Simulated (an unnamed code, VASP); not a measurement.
One calculation of CsBr, two programs

File INCAR:

```
  ALGO = Fast
  EDIFF = 1E-7
  ENCUT = 520
  GGA = PS
  ISIF = 2
  ISMEAR = -1
  LASPH = T
  LCHARG = F
  LREAL = F
  LWAVE = F
  NBANDS = 15
  NELM = 80
  PREC = Accurate
  SIGMA = 0.02
```

The input KPOINTS:

```
k-points
0
Gamma
  6 6 6
```

The input POSCAR:

```
CsBr
1.0
    0.0000000000      3.5869348435      3.5869348435
    3.5869348435      0.0000000000      3.5869348435
    3.5869348435      3.5869348435      0.0000000000
Cs Br
1 1
Direct
    0.0000000000      0.0000000000      0.0000000000
    0.5000000000      0.5000000000      0.5000000000
```

Input for the unnamed code:

```yaml
crystal:
  lattice:
    - [0.0, 3.5869348435, 3.5869348435]
    - [3.5869348435, 0.0, 3.5869348435]
    - [3.5869348435, 3.5869348435, 0.0]
  atoms:
    - { symbol: Cs, position: [0.0, 0.0, 0.0] }
    - { symbol: Br, position: [0.5, 0.5, 0.5] }
kpoints:
  mp_grid: { grid: [6, 6, 6] }
scf:
  occupations: { method: fermi_dirac, width: 0.02 }
hamiltonian:
  xc: pbesol
  pseudopotentials: { kind: all_electron, lapw: { basis_error: 0.0005 } }
output:
  forces: true
  stress: true
  eigenvalues: true
```

Change from the starting cell: volume scaled by 0.9405.

Alike in both runs: task single point; functional PBEsol; k mesh 6 × 6 × 6; occupations fermi-dirac, width 0.02 eV; no spin polarisation.

|  | VASP | unnamed code |
| --- | --- | --- |
| version | VASP 6.6.1 | unnamed code |
| potentials or method | VASP PAW PBE potentials, release 64 (Cs_sv, Br) | all-electron LAPW, scalar-relativistic |
| plane-wave cutoff (eV) | 520 | see its input |

```csv
,VASP,unnamed code,unnamed code less VASP
gap on the k mesh at the Fermi level (eV),4.34,4.36,+0.013
pressure (GPa),0.2,0.1,-0.04
```

The unnamed code ran all-electron here, so the differences hold the error of VASP's frozen core and of both bases.

Caveats: the PAW data sets were made with another functional, which shifts forces and pressure a little (VASP); spin-orbit coupling is left out, which moves the levels of the heavy elements.
